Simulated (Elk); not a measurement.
# GaN in Elk: the effect of functional

Crystal: GaN.

```
Ga N
1.0
     0.00000    2.13524    2.13524
     2.13524    0.00000    2.13524
     2.13524    2.13524    0.00000
Ga N
1 1
Direct
  0.00000 0.00000 0.00000
  0.50000 0.50000 0.50000
```

Measurements of this composition are mostly on another form, of space group No. 186.

Alike in all runs:

| Item | Value |
| --- | --- |
| Program | Elk 11.2.3 (patched build) |
| Task | band structure |
| Potentials or basis | APW+lo |
| rgkmax | 8 |
| k mesh | 11 × 11 × 11 |
| Occupations | fermi-dirac, width 0.05 eV |
| Spin | no spin polarisation |

| functional | gap on the mesh (eV) |
| --- | --- |
| LDA | ? |
| PBEsol | 0.48 |
| TB-mBJ | 2.34 |

What does the run with functional LDA give?

gap on the mesh 0.34 eV.

Caveats: the mesh misses the band edges, which the band path finds closer together; some core charge leaks from the spheres; this is a model potential without an energy functional, so only levels have meaning (some runs).

Runs at the PBE level aren't shown here.

Wall times with 2 atoms in the input: LDA band structure, 14 s; PBEsol band structure, 14 s; TB-mBJ band structure, 75 s. They ran on 2 threads of Arm Neoverse V2. Launch command: `OMP_NUM_THREADS=2 elk`. This isn't a like-for-like benchmark. The hosts were shared, so the times are rough.
